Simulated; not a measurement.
# NaCuO2 (C2/m): one cell, many starting occupations (series 2), part 2 of 2

Aim: start the open shells of NaCuO2 (C2/m) from different occupation matrices at one fixed cell, and see in which states the SCF ends. Cell and atoms stay fixed.

DFT PBE+U (U_eff = 3 eV on Cu d), plane waves, PAW. The steps go on from the part before.

## Step 5: Random orbitals: fully mixed, one electron fewer

input.yaml

```yaml
crystal:
  lattice:
    - [3.1770266, -1.37399952, 0.0]
    - [0.05543283, 1.37399952, 5.24582532]
    - [-6.24318754, 0.0, 10.49165064]
  atoms:
    - { symbol: Na, position: [0.5, 0.5, 0.0] }
    - { symbol: Cu, position: [0.0, 0.0, 0.0], spin: 3.0 }
    - { symbol: O, position: [0.655, 0.655, 0.7875] }
    - { symbol: O, position: [0.345, 0.345, 0.2125] }
    - { symbol: Na, position: [0.5, 0.5, 0.5] }
    - { symbol: Cu, position: [0.0, 0.0, 0.5], spin: -3.0 }
    - { symbol: O, position: [0.655, 0.655, 0.2875] }
    - { symbol: O, position: [0.345, 0.345, 0.7125] }
basis:
  ecutwfc: 420
  ecutrho_ratio: 4
kpoints:
  mp_grid: { grid: [8, 8, 4] }
hamiltonian:
  xc: pbe
  hubbard:
    sites:
      - { site: 1, l: d, u_eff: 3.0, starting_ns: [{ spin: up, occupation_matrix: s1up }, { spin: down, occupation_matrix: s1down }] }
      - { site: 5, l: d, u_eff: 3.0, starting_ns: [{ spin: up, occupation_matrix: s5up }, { spin: down, occupation_matrix: s5down }] }
    occupation_matrices:
      s1up:
        matrix:
          - [0.97, 0.0, 0.0, 0.0, 0.0]
          - [0.0, 0.97, 0.0, 0.0, 0.0]
          - [0.0, 0.0, 0.97, 0.0, 0.0]
          - [0.0, 0.0, 0.0, 0.97, 0.0]
          - [0.0, 0.0, 0.0, 0.0, 0.97]
      s1down:
        matrix:
          - [0.77935, -0.11731, 0.0407, -0.18366, 0.30923]
          - [-0.11731, 0.08585, -0.19514, 0.07629, 0.02365]
          - [0.0407, -0.19514, 0.76945, -0.19946, -0.26604]
          - [-0.18366, 0.07629, -0.19946, 0.11253, -0.00308]
          - [0.30923, 0.02365, -0.26604, -0.00308, 0.25281]
      s5up:
        matrix:
          - [0.17508, -0.08451, -0.25652, 0.22364, 0.01779]
          - [-0.08451, 0.808, 0.16984, 0.1724, 0.24889]
          - [-0.25652, 0.16984, 0.44554, -0.35801, -0.01895]
          - [0.22364, 0.1724, -0.35801, 0.45922, 0.12822]
          - [0.01779, 0.24889, -0.01895, 0.12822, 0.11216]
      s5down:
        matrix:
          - [0.97, 0.0, 0.0, 0.0, 0.0]
          - [0.0, 0.97, 0.0, 0.0, 0.0]
          - [0.0, 0.0, 0.97, 0.0, 0.0]
          - [0.0, 0.0, 0.0, 0.97, 0.0]
          - [0.0, 0.0, 0.0, 0.0, 0.97]
    ns_hold: { iters: 12 }
scf:
  occupations: { method: gaussian, width: 0.05 }
  lower_state_search: "off"
  max_iter: 150
output:
  forces: true
  stress: true
  eigenvalues: true
  populations: true
  hubbard: { sites: [{ site: 1, l: d }, { site: 5, l: d }] }
magnetization:
  spin_polarized: true
```

The typed matrices put 0.97 on the chosen orbitals and 0.02 on the others, and are held for 12 cycles.

Run with:

```console
dft run input.yaml --threads 4 --pin off --max-ram 6144MiB --backend cpu --events-out ev --progress --plain --runs-dir out
```

Output (excerpt; [...] marks lines left out):

```text
Warning: crystal.symmetry: narrowed to the stabiliser of the occupation matrices — unitary ops 2 → 2, anti-unitary 2 → 0; lowered by the specified shells (site 1, l: d), (site 5, l: d); largest admitted image defect 4.4e-16, smallest excluded 7.2e-1 — at a splitting's scale: the group the [...]
Warning: RAYON_NUM_THREADS=4 ignored (pool sized by the plan → 4); use --threads N
[...]
Na: projections on atomic orbitals take those of the free atom [He] 2s2 2p6 3s1, of charge +0.00 (hamiltonian.pseudopotentials.projection_atoms); the dataset's partial waves leave at most 1.8e-8 of an orbital's norm unspanned inside its sphere
Cu: projections on atomic orbitals take those of the free atom [Ne] 3s2 3p6 3d10 4s1, of charge +0.00 (hamiltonian.pseudopotentials.projection_atoms); the dataset's partial waves leave at most 2.0e-6 of an orbital's norm unspanned inside its sphere
O: projections on atomic orbitals take those of the free atom [He] 2s2 2p4, of charge +0.00 (hamiltonian.pseudopotentials.projection_atoms); the dataset's partial waves leave at most 1.9e-8 of an orbital's norm unspanned inside its sphere
[...]
Pseudopotentials: kind: paw
[...]
WARN: the starting moments were not kept: the SCF closed with an absolute magnetisation of 7.6e-6 μB, where they sum to 6 μB in size (2 sites). That is at most 0.1 of that sum. Measured as dr2_m measures the in/out step, that magnetisation stands 2.9e-11 eV from none, at or under the [...]
  Cu1 d_3D dn     Tr n = 4.6124  λ = 0.646 0.977 0.996 0.997 0.997  [yz 0.95 Bg(1.00)/Ag(1.00) | x2-y2 0.79 Ag(1.00)/Ag(1.00) | z2 0.83 Ag(1.00)/Ag(1.00) | xy 0.95 Bg(1.00)/Ag(1.00) | xz 0.86 Ag(1.00)/Ag(1.00)]
  specified occupation → Cu1 d_3D up: matrix, ‖Δ‖_F = 0.3277, Tr Δ = +0.2376, displaced = 0.2055, d_λ = 0.3277; orbital distance = 0.0000
  specified occupation → Cu1 d_3D dn: matrix, ‖Δ‖_F = 1.6925, Tr Δ = -2.6124, displaced = 1.6005, d_λ = 1.5036; orbital distance = 1.8970
  Cu5 d_3D: site group C2h (2/m); on the run's cell Ci (-1)
  Cu5 d_3D up     Tr n = 4.6124  λ = 0.646 0.977 0.996 0.997 0.997  [yz 0.95 Bg(1.00)/Ag(1.00) | x2-y2 0.79 Ag(1.00)/Ag(1.00) | z2 0.83 Ag(1.00)/Ag(1.00) | xy 0.95 Bg(1.00)/Ag(1.00) | xz 0.86 Ag(1.00)/Ag(1.00)]
  Cu5 d_3D dn     Tr n = 4.6124  λ = 0.646 0.977 0.996 0.997 0.997  [yz 0.95 Bg(1.00)/Ag(1.00) | x2-y2 0.79 Ag(1.00)/Ag(1.00) | z2 0.83 Ag(1.00)/Ag(1.00) | xy 0.95 Bg(1.00)/Ag(1.00) | xz 0.86 Ag(1.00)/Ag(1.00)]
  specified occupation → Cu5 d_3D up: matrix, ‖Δ‖_F = 1.6039, Tr Δ = -2.6124, displaced = 1.4680, d_λ = 1.5036; orbital distance = 1.6109
  specified occupation → Cu5 d_3D dn: matrix, ‖Δ‖_F = 0.3277, Tr Δ = +0.2376, displaced = 0.2055, d_λ = 0.3277; orbital distance = 0.0000
  Tr n, λ and their labels are of the run-group-symmetrised matrices; stabiliser: 8 of 8 elements of G0×{1,Θ} (closed), max defect 4.0e-6 at τ = 9.3e-5
```

Wall time 34 s (4 threads of Intel Xeon Platinum 8488C (Sapphire Rapids), shared host); peak memory 1.3 GiB.

Result: a gap on the mesh of 0.68 eV, pressure 3.7 GPa, no moment over 0.05 μB in any sphere, largest force component 0.11 eV/Å, 2 symmetry operations imposed. The program reports that the typed filling wasn't kept.

How the shells are filled (orbitals counted by the eigenvalues of the occupation matrices):

```tsv
shell	channel	electrons	over 0.8	0.2 to 0.8	under 0.2
Cu 3d (atom 2)	up	4.61	4	1	0
Cu 3d (atom 2)	down	4.61	4	1	0
```

## Step 6: Random orbitals: drawn by pairs, second filling

input.yaml

```yaml
crystal:
  lattice:
    - [3.1770266, -1.37399952, 0.0]
    - [0.05543283, 1.37399952, 5.24582532]
    - [-6.24318754, 0.0, 10.49165064]
  atoms:
    - { symbol: Na, position: [0.5, 0.5, 0.0] }
    - { symbol: Cu, position: [0.0, 0.0, 0.0], spin: 0.3 }
    - { symbol: O, position: [0.655, 0.655, 0.7875] }
    - { symbol: O, position: [0.345, 0.345, 0.2125] }
    - { symbol: Na, position: [0.5, 0.5, 0.5] }
    - { symbol: Cu, position: [0.0, 0.0, 0.5], spin: -0.3 }
    - { symbol: O, position: [0.655, 0.655, 0.2875] }
    - { symbol: O, position: [0.345, 0.345, 0.7125] }
basis:
  ecutwfc: 420
  ecutrho_ratio: 4
kpoints:
  mp_grid: { grid: [8, 8, 4] }
hamiltonian:
  xc: pbe
  hubbard:
    sites:
      - { site: 1, l: d, u_eff: 3.0, starting_ns: [{ spin: up, occupation_matrix: s1up }, { spin: down, occupation_matrix: s1down }] }
      - { site: 5, l: d, u_eff: 3.0, starting_ns: [{ spin: up, occupation_matrix: s5up }, { spin: down, occupation_matrix: s5down }] }
    occupation_matrices:
      s1up:
        matrix:
          - [0.97, 0.0, 0.0, 0.0, 0.0]
          - [0.0, 0.97, 0.0, 0.0, 0.0]
          - [0.0, 0.0, 0.495, 0.475, 0.0]
          - [0.0, 0.0, 0.475, 0.495, 0.0]
          - [0.0, 0.0, 0.0, 0.0, 0.97]
      s1down:
        matrix:
          - [0.97, 0.0, 0.0, 0.0, 0.0]
          - [0.0, 0.73413, 0.41042, 0.0, 0.0]
          - [0.0, 0.41042, 0.25587, 0.0, 0.0]
          - [0.0, 0.0, 0.0, 0.97, 0.0]
          - [0.0, 0.0, 0.0, 0.0, 0.97]
      s5up:
        matrix:
          - [0.97, 0.0, 0.0, 0.0, 0.0]
          - [0.0, 0.97, 0.0, 0.0, 0.0]
          - [0.0, 0.0, 0.02, 0.0, 0.0]
          - [0.0, 0.0, 0.0, 0.97, 0.0]
          - [0.0, 0.0, 0.0, 0.0, 0.97]
      s5down:
        matrix:
          - [0.97, 0.0, 0.0, 0.0, 0.0]
          - [0.0, 0.25587, -0.41042, 0.0, 0.0]
          - [0.0, -0.41042, 0.73413, 0.0, 0.0]
          - [0.0, 0.0, 0.0, 0.97, 0.0]
          - [0.0, 0.0, 0.0, 0.0, 0.97]
    ns_hold: { iters: 12 }
scf:
  occupations: { method: gaussian, width: 0.05 }
  lower_state_search: "off"
  max_iter: 150
output:
  forces: true
  stress: true
  eigenvalues: true
  populations: true
  hubbard: { sites: [{ site: 1, l: d }, { site: 5, l: d }] }
magnetization:
  spin_polarized: true
```

The typed matrices put 0.97 on the chosen orbitals and 0.02 on the others, and are held for 12 cycles.

Run with:

```console
dft run input.yaml --threads 4 --pin off --max-ram 6144MiB --backend cpu --events-out ev --progress --plain --runs-dir out
```

Output (excerpt; [...] marks lines left out):

```text
Warning: crystal.symmetry: narrowed to the stabiliser of the occupation matrices — unitary ops 2 → 2, anti-unitary 2 → 0; lowered by the specified shells (site 1, l: d), (site 5, l: d); largest admitted image defect 4.4e-16, smallest excluded 7.1e-1 — at a splitting's scale: the group the [...]
Warning: RAYON_NUM_THREADS=4 ignored (pool sized by the plan → 4); use --threads N
[...]
Na: projections on atomic orbitals take those of the free atom [He] 2s2 2p6 3s1, of charge +0.00 (hamiltonian.pseudopotentials.projection_atoms); the dataset's partial waves leave at most 1.8e-8 of an orbital's norm unspanned inside its sphere
Cu: projections on atomic orbitals take those of the free atom [Ne] 3s2 3p6 3d10 4s1, of charge +0.00 (hamiltonian.pseudopotentials.projection_atoms); the dataset's partial waves leave at most 2.0e-6 of an orbital's norm unspanned inside its sphere
O: projections on atomic orbitals take those of the free atom [He] 2s2 2p4, of charge +0.00 (hamiltonian.pseudopotentials.projection_atoms); the dataset's partial waves leave at most 1.9e-8 of an orbital's norm unspanned inside its sphere
[...]
[... 2 set-up lines as earlier in the session ...]
[...]
WARN: the starting moments were not kept: the SCF closed with an absolute magnetisation of 1.5e-5 μB, where they sum to 0.6 μB in size (2 sites). That is at most 0.1 of that sum. Measured as dr2_m measures the in/out step, that magnetisation stands 1.1e-10 eV from none, at or under the [...]
WARN: hamiltonian.hubbard: on 3 of 4 specified blocks the occupation matrix of this SCF's result fails the test of the specified filling. At site 1 ↑ (sites count from 0 in the list of atoms of the cell that this SCF solves) the least filled combination of the orbitals specified full has [...]
  Cu1 d_3D up     Tr n = 4.6124  λ = 0.646 0.977 0.996 0.997 0.997  [yz 0.95 Bg(1.00)/Ag(1.00) | x2-y2 0.79 Ag(1.00)/Ag(1.00) | z2 0.83 Ag(1.00)/Ag(1.00) | xy 0.95 Bg(1.00)/Ag(1.00) | xz 0.86 Ag(1.00)/Ag(1.00)]
  Cu1 d_3D dn     Tr n = 4.6124  λ = 0.646 0.977 0.996 0.997 0.997  [yz 0.95 Bg(1.00)/Ag(1.00) | x2-y2 0.79 Ag(1.00)/Ag(1.00) | z2 0.83 Ag(1.00)/Ag(1.00) | xy 0.95 Bg(1.00)/Ag(1.00) | xz 0.86 Ag(1.00)/Ag(1.00)]
  specified occupation → Cu1 d_3D up: matrix, ‖Δ‖_F = 0.8534, Tr Δ = -0.7124, displaced = 0.5490, d_λ = 0.6274; orbital distance = 1.0238
  specified occupation → Cu1 d_3D dn: matrix, ‖Δ‖_F = 0.7633, Tr Δ = -0.7124, displaced = 0.4606, d_λ = 0.6274; orbital distance = 0.7544
  Cu5 d_3D: site group C2h (2/m); on the run's cell Ci (-1)
  Cu5 d_3D up     Tr n = 4.6124  λ = 0.646 0.977 0.996 0.997 0.997  [yz 0.95 Bg(1.00)/Ag(1.00) | x2-y2 0.79 Ag(1.00)/Ag(1.00) | z2 0.83 Ag(1.00)/Ag(1.00) | xy 0.95 Bg(1.00)/Ag(1.00) | xz 0.86 Ag(1.00)/Ag(1.00)]
  Cu5 d_3D dn     Tr n = 4.6124  λ = 0.646 0.977 0.996 0.997 0.997  [yz 0.95 Bg(1.00)/Ag(1.00) | x2-y2 0.79 Ag(1.00)/Ag(1.00) | z2 0.83 Ag(1.00)/Ag(1.00) | xy 0.95 Bg(1.00)/Ag(1.00) | xz 0.86 Ag(1.00)/Ag(1.00)]
  specified occupation → Cu5 d_3D up: matrix, ‖Δ‖_F = 0.6525, Tr Δ = -0.7124, displaced = 0.3562, d_λ = 0.6274; orbital distance = 0.3106
  specified occupation → Cu5 d_3D dn: matrix, ‖Δ‖_F = 0.9490, Tr Δ = -0.7124, displaced = 0.6171, d_λ = 0.6274; orbital distance = 1.2359
  Tr n, λ and their labels are of the run-group-symmetrised matrices; stabiliser: 8 of 8 elements of G0×{1,Θ} (closed), max defect 7.4e-6 at τ = 1.5e-4
```

Run time: 41 s. Hardware: 4 threads of Intel Xeon Platinum 8488C (Sapphire Rapids), shared host; peak memory 1.3 GiB.

It ends with a gap on the mesh of 0.68 eV, pressure 3.7 GPa, no moment over 0.05 μB in any sphere, largest force component 0.11 eV/Å, 2 symmetry operations imposed. The program reports that the typed filling wasn't kept.

How the shells are filled (orbitals counted by the eigenvalues of the occupation matrices):

```tsv
shell	channel	electrons	over 0.8	0.2 to 0.8	under 0.2
Cu 3d (atom 2)	up	4.61	4	1	0
Cu 3d (atom 2)	down	4.61	4	1	0
```

## Step 7: All runs side by side

This closing draws on all 2 parts.

Energies count from the lowest free state and have the smearing extrapolated to zero.

| start | energy (meV/atom) | gap (eV) | pressure (GPa) | largest moment (μB) | SCF cycles | time |
| --- | --- | --- | --- | --- | --- | --- |
| random orbitals: fully mixed, one electron fewer | 0.0 | 0.68 | 3.7 | 0.00 | 31 | 34 s |
| random orbitals: drawn by pairs, second filling | 0.0 | 0.68 | 3.7 | 0.00 | 34 | 41 s |
| from atoms, default search (earlier series) | 0.0 | 0.68 | 3.7 | 0.00 | 18 | 15 s |
| random orbitals: single harmonics, second filling | 0.0 | 0.68 | 3.7 | 0.00 | 33 | 34 s |
| random orbitals: single harmonics, first filling | 0.0 | 0.68 | 3.7 | 0.00 | 33 | 34 s |
| random orbitals: fully mixed, first filling | 0.0 | 0.68 | 3.7 | 0.00 | 21 | 16 s |

The 6 free runs end within about 1 meV/atom of each other. The run with the program's default settings reaches the lowest one found. The lowest state found need not be the ground state, and the geometry wasn't relaxed for any of them.
